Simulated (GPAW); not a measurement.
Set up this calculation in GPAW 26.7.0, as an ASE script.

- Task: relaxation of cell and atoms
- Functional: PBEsol
- Dispersion: D3(BJ)
- Potentials or basis: PAW data sets generated in the run's folder for this functional
- Cutoff: 600 eV
- Basis: pw
- k mesh: 9 × 9 × 9
- Occupations: fermi-dirac, width 0.05 eV
- Spin: no spin polarisation
- Target pressure: 1 GPa
- Maxiter: 150
- Optimizer: FIRE
- Fmax: 0.01 eV/Å
- Max steps: 40
- Target pressure: 1 GPa
- Convergence: density=1e-05 forces=0.0001

The structure of Bi lies in Bi.xyz:

```xyz
1
Lattice="-1.9814305318 1.9814305318 1.9814305318 1.9814305318 -1.9814305318 1.9814305318 1.9814305318 1.9814305318 -1.9814305318" Properties=species:S:1:pos:R:3 pbc="T T T"
Bi     0.0000000000      0.0000000000      0.0000000000
```

This isn't the form of Bi at room conditions, which is rhombohedral.

One way to write it, as run:

run.py

```python
from ase.calculators.mixing import SumCalculator
from ase.filters import FrechetCellFilter
from ase.io import read, write
from ase.optimize import FIRE
from ase.units import GPa
from dftd3.ase import DFTD3
from gpaw import GPAW, PW, setup_paths

setup_paths.insert(0, '.')

atoms = read('Bi.xyz')

calc = GPAW(mode=PW(600),
            xc='PBEsol',
            kpts={'size': (9, 9, 9), 'gamma': True},
            occupations={'name': 'fermi-dirac', 'width': 0.05},
            nbands=15,
            convergence={'density': 1e-05, 'forces': 0.0001},
            maxiter=150,
            txt='gpaw.txt')
atoms.calc = SumCalculator([calc, DFTD3(method='pbesol', damping='d3bj')])
opt = FIRE(FrechetCellFilter(atoms, scalar_pressure=1 * GPa), trajectory='relax.traj', logfile='-')
done = opt.run(fmax=0.01, steps=40)
calc.write('gs.gpw')
write('result.traj', atoms)
print('Converged:', done)
print('Cell:', atoms.cell.cellpar().round(4))
print('Volume:', round(atoms.get_volume(), 4))
print(atoms.get_scaled_positions().round(5))
```

Potentials or basis: PAW data sets generated in the run's folder for this functional, pw.

The run is started by

```bash
$ gpaw-setup -f PBEsol Bi
$ OMP_NUM_THREADS=1 python run.py
```

Results of the run:

* Relaxed volume: 28.04 Å³/atom
* Relaxed cell: a = 3.315 Å, b = 3.315 Å, c = 3.315 Å, α = 109.47°, β = 109.47°, γ = 109.47°
* Space group after relaxing (to 0.05 Å): Im-3m (No. 229)
* Energy change on relaxing (the enthalpy is what falls): -42.2 meV/atom
* Ionic steps: 18
* Pressure after relaxing: 0.9 GPa
* Band gap on the k mesh: none (metal or under the smearing width)
* Dispersion energy per atom: -0.583 eV

Caveat: the real-space grid changes only in steps as the cell moves; spin-orbit coupling is left out, which moves the levels of the heavy elements; pairwise dispersion overbinds metals, which lowers pressure and volume.

It took 2 min on 1 thread of Arm Neoverse V1 (shared host), peak memory 0.25 GiB.
